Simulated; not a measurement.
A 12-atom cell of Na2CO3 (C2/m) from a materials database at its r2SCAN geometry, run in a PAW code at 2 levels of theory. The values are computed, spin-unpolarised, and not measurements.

The r2SCAN input:
```yaml
crystal:
  lattice:
    - [4.4053955552, -2.6378474901, 0.0033274324]
    - [4.4053955552, 2.6378474901, 0.0033274324]
    - [-1.3517451466, 0.0, 5.7953659394]
  atoms:
    - { symbol: Na, position: [0.6688328061, 0.6688328061, 0.7400834635] }
    - { symbol: Na, position: [0.3311671939, 0.3311671939, 0.2599165365] }
    - { symbol: Na, position: [0.0, 0.0, 0.0] }
    - { symbol: Na, position: [0.0, 0.0, 0.5] }
    - { symbol: C, position: [0.3361975369, 0.3361975369, 0.7505603665] }
    - { symbol: C, position: [0.6638024631, 0.6638024631, 0.2494396335] }
    - { symbol: O, position: [0.212598211, 0.212598211, 0.8313342254] }
    - { symbol: O, position: [0.390845484, 0.812388541, 0.2912697469] }
    - { symbol: O, position: [0.187611459, 0.609154516, 0.7087302531] }
    - { symbol: O, position: [0.812388541, 0.390845484, 0.2912697469] }
    - { symbol: O, position: [0.609154516, 0.187611459, 0.7087302531] }
    - { symbol: O, position: [0.787401789, 0.787401789, 0.1686657746] }
kpoints:
  mp_grid: { grid: [6, 6, 4] }
  band_path:
    path:
      - [0.0, 0.0, 0.0]
      - [-0.3444764229, 0.3444764229, 0.0]
      - [-0.6555235771, -0.3444764229, 0.0]
      - [-0.5, -0.5, 0.0]
      - [-0.5, -0.5, 0.5]
      - [-0.6871941491, -0.3128058509, 0.5]
      - [-0.3128058509, 0.3128058509, 0.5]
      - [0.0, 0.0, 0.5]
      - [-0.5, 0.0, 0.5]
    npoints: 1
hamiltonian:
  xc: r2scan
scf:
  occupations: { method: fixed }
  n_extra_bands: 7
output:
  forces: true
  stress: true
  eigenvalues: true
  write_density: true
  write_potential: true
  elf: true
  volumetric_format: npy
```

Main results, then, where recorded, the levels near the gap in eV from the Fermi energy (columns number the bands from 0), one row a point of the path (Γ, C, C₂, Y₂, M₂, D, D₂, A, L₂):
```
Crystal: 12 atoms, lattice volume = 134.717 Å³
Symmetry: 4 space group operations
Space group: C2/m (ITA 12)
```
```
Basis set: ecut = 500 eV, 3423 PW (Γ)
Bands: 47, of which v1, the nominal top of the filled ones, is band 40 counted from 1 (39 counted from 0)
k-points: 47 of 144
Free energy (F): -9876.194655 eV
Fermi energy:    3.710362 eV
--- Forces (eV/Å), atoms counted from 1 ---
  atom   1  Na      0.00013      0.00000    -0.00058
  atom   2  Na    -0.00013      0.00000      0.00058
  atom   3  Na      0.00000      0.00000      0.00000
  atom   4  Na      0.00000      0.00000      0.00000
  atom   5  C       0.00273      0.00000    -0.00037
  atom   6  C     -0.00273      0.00000      0.00037
  atom   7  O     -0.00188      0.00000      0.00070
  atom   8  O       0.00059      0.00088    -0.00043
  atom   9  O     -0.00059      0.00088      0.00043
  atom  10  O       0.00059    -0.00088    -0.00043
  atom  11  O     -0.00059    -0.00088      0.00043
  atom  12  O       0.00188      0.00000    -0.00070
--- Stress (GPa, compression-positive) ---
        0.019487       0.000000      -0.002011
        0.000000       0.019151       0.000000
       -0.002010       0.000000       0.008017
  P = ⅓ Tr σ = 0.0156 GPa (0.156 kbar)
```
```tsv
band_35	band_36	band_37	band_38	band_39	band_40	band_41	band_42
-1.745	-1.673	-1.557	-0.074	-0.048	4.839	6.218	6.266
-1.746	-1.544	-1.432	-0.618	-0.389	6.036	6.285	7.257
-1.746	-1.544	-1.432	-0.618	-0.389	6.036	6.285	7.257
-1.714	-1.665	-1.246	-0.470	-0.311	5.763	6.187	7.471
-1.639	-1.633	-1.429	-0.501	-0.268	5.797	6.009	7.005
-1.736	-1.679	-1.616	-0.556	-0.439	6.157	6.248	7.407
-1.736	-1.679	-1.616	-0.556	-0.439	6.157	6.248	7.407
-1.836	-1.489	-1.355	-0.161	0.000	5.722	6.154	6.828
-1.849	-1.696	-1.626	-0.550	-0.379	6.260	6.339	7.208
```

r2SCAN gives an indirect gap of 4.84 eV, from A to Γ; the least direct gap is 4.89 eV at Γ.

HSE06. Against the first input these blocks differ (the band path and keys that only write files left aside):
```yaml
kpoints:
  mp_grid: { grid: [4, 4, 4] }
hamiltonian:
  xc: hse06
```

```
Basis set: ecut = 420 eV, 2641 PW (Γ)
Bands: 47, of which v1, the nominal top of the filled ones, is band 40 counted from 1 (39 counted from 0)
k-points: 24 of 64
Exchange kernel: α = 0.2500, screened, ω = 0.2079 Å⁻¹, Wigner–Seitz truncation, v(0) = 1045.8365 eV·Å³, q-mesh 4×4×4
hybrid outer 1: dexx = +2.612e-2 eV, tail = 6.41e-5 eV
hybrid outer 2: dexx = +6.910e-7 eV, tail = 3.09e-8 eV, Δε = 2.54e-3 eV, ΔF = 1.20e-2 eV/Å
hybrid outer 3: dexx = +5.707e-10 eV, tail = 2.55e-9 eV, Δε = 3.29e-5 eV, ΔF = 2.93e-4 eV/Å
Free energy (F): -9857.575039 eV
Fermi energy:    2.819192 eV
--- Forces (eV/Å), atoms counted from 1 ---
  atom   1  Na      0.00285      0.00000      0.01035
  atom   2  Na    -0.00285      0.00000    -0.01035
  atom   3  Na      0.00000      0.00000      0.00000
  atom   4  Na      0.00000      0.00000      0.00000
  atom   5  C       0.00541      0.00000    -0.00714
  atom   6  C     -0.00541      0.00000      0.00714
  atom   7  O       0.49802      0.00000    -0.18077
  atom   8  O       0.23841    -0.45141    -0.10380
  atom   9  O     -0.23841    -0.45141      0.10380
  atom  10  O       0.23841      0.45141    -0.10380
  atom  11  O     -0.23841      0.45141      0.10380
  atom  12  O     -0.49802      0.00000      0.18077
--- Stress (GPa, compression-positive) ---
       -0.747374       0.000000       0.803036
        0.000000      -1.113377       0.000000
        0.803027       0.000000       1.245870
  P = ⅓ Tr σ = -0.2050 GPa (-2.050 kbar)
```
```tsv
band_35	band_36	band_37	band_38	band_39	band_40	band_41	band_42
-1.677	-1.605	-1.510	-0.071	-0.051	6.011	7.624	7.643
-1.641	-1.460	-1.302	-0.640	-0.401	7.428	7.685	8.460
-1.641	-1.460	-1.302	-0.640	-0.401	7.428	7.685	8.460
-1.613	-1.551	-1.118	-0.486	-0.322	7.125	7.563	8.661
-1.623	-1.504	-1.318	-0.520	-0.276	7.168	7.358	8.258
-1.618	-1.599	-1.527	-0.569	-0.453	7.560	7.650	8.658
-1.618	-1.599	-1.527	-0.569	-0.453	7.560	7.650	8.658
-1.715	-1.468	-1.219	-0.162	0.000	7.022	7.414	8.125
-1.762	-1.605	-1.501	-0.567	-0.392	7.670	7.758	8.444
```

The HSE06 gap is indirect, 6.01 eV (A to Γ), below the direct gap of 6.06 eV at Γ. With the atoms held, the mean pressure is -0.2 GPa (compression positive). (The program warns that its thresholds are loose for a hybrid's stress.)

Small level splittings and stresses of the hybrids carry the error of their coarser meshes.

Totals of different functionals can't be compared.

The meshes of the hybrids are coarse, so their gaps aren't converged to the digits shown.

Time and hardware: 5 timed runs behind this (inputs of 12 atoms) took 16 s to 3.2 min of wall time each (median 76 s), on one NVIDIA H100 GPU, with 2 threads of AMD EPYC 7R13 (Zen 3). Among them: r2SCAN single point, 18 s; r2SCAN relaxation, 76 s; HSE06 single point, 3.2 min. The times give a sense of scale, and aren't a controlled comparison. The hosts were shared with other jobs. The program was a development build.
